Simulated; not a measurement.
Input and command of a calculation (plane waves; scalar-relativistic PAW potentials unless the input names others):

```yaml
crystal:
  lattice:
    - [0.0, 2.8016907859, 2.8016907859]
    - [2.8016907859, 0.0, 2.8016907859]
    - [2.8016907859, 2.8016907859, 0.0]
  atoms:
    - { symbol: Ga, position: [0.0, 0.0, 0.0] }
    - { symbol: As, position: [0.75, 0.75, 0.75] }
basis:
  ecutwfc: 420
kpoints:
  mp_grid: { grid: [12, 12, 12] }
hamiltonian:
  xc: lda
  hubbard: { sites: [{ species: Ga, l: f, u_eff: 4.0 }] }
scf:
  occupations: { method: gaussian, width: 0.1 }
  max_iter: 60
output:
  forces: true
  eigenvalues: true
  stress: true
```

```bash
dft run input.yaml --threads 4 --pin off --max-ram 8192MiB --backend cpu --events-out ev --progress --plain --runs-dir out
```

Task: Will this input run?

Result: The program refuses it, because of a U on a shell that isn't there (hamiltonian.hubbard: not typed → {"sites": [{"species": "Ga", "l": "f", "u_eff": 4.0}]}). Without that key it is accepted.

Abridged log:
```
Error: inconsistent input (hamiltonian.hubbard.sites[].l, hamiltonian.hubbard.sites[].shell): the file of Ga doesn't list 4f, and it can't be added: PBE doesn't bind the shell 4f of the free atom, whose level lies at +1.02 eV. Type an atom or ion with it (hamiltonian.pseudopotentials.projection_atoms), take another file or name another shell
```

Cost: 1 run of about 0.0055 core-minutes, on Intel Xeon Processor @ 2.10GHz (Emerald Rapids) (shared hosts).